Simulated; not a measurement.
ZnGaAsSe:

```
Se As Ga Zn
1.0
     2.02878    1.17132    6.64064
    -2.02878    1.17132    6.64064
     0.00000   -2.34264    6.64064
Se As Ga Zn
1 1 1 1
Direct
  0.37573 0.37573 0.37573
  0.87454 0.87454 0.87454
  0.50160 0.50160 0.50160
  0.99813 0.99813 0.99813
```

The cell comes from a database or a generator and needn't be the stable form of this composition.

- Program: an electronic-structure code
- Task: single point
- Functional: PBE
- Potentials or basis: built-in PAW
- Cutoff: 420 eV (not typed: the program's choice for these potentials)
- k mesh: 8 × 8 × 8
- Occupations: fermi-dirac, width 0.05 eV
- Spin: no spin polarisation

On this cell: pressure 0.0 GPa; largest force 0.033 eV/Å; band gap on the k mesh 0.54 eV, direct.

The same run follows on a disturbed copy (atoms moved at random, drawn with an rms of 0.05 Å):

```xyz
4
Lattice="2.0288 1.1713 6.6406 -2.0288 1.1713 6.6406 0.0000 -2.3426 6.6406" Properties=species:S:1:pos:R:3 pbc="T T T"
Se    0.0056   -0.0068    7.4846
As   -0.0130   -0.0458   17.4113
Ga   -0.0096    0.0590   10.0139
Zn    0.0224    0.0040   19.8840
```

What does the disturbed cell give?

The energy moves by +14.5 meV/atom; pressure 0.2 GPa; largest force 1.100 eV/Å; band gap on the k mesh 0.36 eV, direct.

Forces in eV/Å, atoms in the order of the input:
```
Se   0.056  0.060  0.082
As   0.039  1.069  0.257
Ga  -0.022 -1.055 -0.289
Zn  -0.073 -0.073 -0.050
```

Stress tensor (GPa, compression positive):
```
-0.79 -0.11  0.07
-0.11  1.64  0.94
 0.07  0.94 -0.15
```

A k mesh can miss the band edges.

Time and hardware: of two timed runs behind this (PBE single point; inputs of 4 atoms), the shorter took 4.1 s of wall time and the longer 11 s, on 2 threads of AMD EPYC 9B45 (Zen 5). Launch command: `dft run input.yaml --threads 2 --pin off --max-ram 5120MiB --backend cpu --events-out ev --progress --plain --runs-dir out`. The hosts were shared, so the times are rough. The program was a development build.
